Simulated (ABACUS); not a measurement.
ZrCl under changes of volume

One of the cells (21.925 Å³/atom); the others are scaled copies at fixed shape and fractional positions:

```xyz
4
Lattice="1.6936 0.9778 8.8270 -1.6936 0.9778 8.8270 0.0000 -1.9556 8.8270" Properties=species:S:1:pos:R:3 pbc="T T T"
Zr    0.0000    0.0000   23.1021
Zr    0.0000    0.0000    3.3790
Cl    0.0000    0.0000   16.6619
Cl    0.0000    0.0000    9.8192
```

| Property | Result |
| --- | --- |
| Program | ABACUS 3.10.1 |
| Functional | PBE |
| Potentials or basis | PseudoDojo NC SR 0.4.1 PBE standard |
| Cutoff | 898 eV |
| Density cutoff | 3592 eV |
| Basis | plane waves |
| k mesh | 9 × 9 × 9 |
| Occupations | fermi-dirac, width 0.05 eV |
| Spin | no spin polarisation |

```csv
volume (Å³/atom),energy over the lowest point (meV/atom),pressure (GPa),largest force (eV/Å)
21.030,?,?,?
21.478,10.57,3.6,6.034
21.925,2.94,1.9,5.747
22.373,0.00,0.3,5.483
22.820,1.31,-1.2,5.220
```

Task: What does the run at 21.030 Å³/atom give?

Result: Energy over the lowest point 23.38 meV/atom; pressure 5.6 GPa; largest force 6.332 eV/Å.

Worked out: A Birch-Murnaghan fit of order 2 (a polynomial in V^(-2/3)) to the other rows has its minimum at 22.45 Å³/atom with B0 = V·E''(V) = 75 GPa at fixed shape and positions, which overstates the stiffness. It gives 23.42 meV/atom at 21.030 Å³/atom, against the run's 23.38, and -dE/dV = 5.6 GPa, against 5.6.

Energies are extrapolated to zero smearing.

Caveats: there are fewer bands than atomic start orbitals, so a level may be missed at k points of high symmetry; forces of over 1 eV/Å show positions far from the minimum, so gaps and moduli don't describe the material at rest.

Timing: 5 timed runs behind this (PBE equation of state; inputs of 4 atoms) took 2.2 to 2.3 min of wall time each (median 2.2 min), on 4 MPI ranks of AMD EPYC 9R45 (Zen 5). Launch command: `OMP_NUM_THREADS=1 mpirun -np 4 abacus > log`. The hosts were shared with other jobs, which can slow a run.
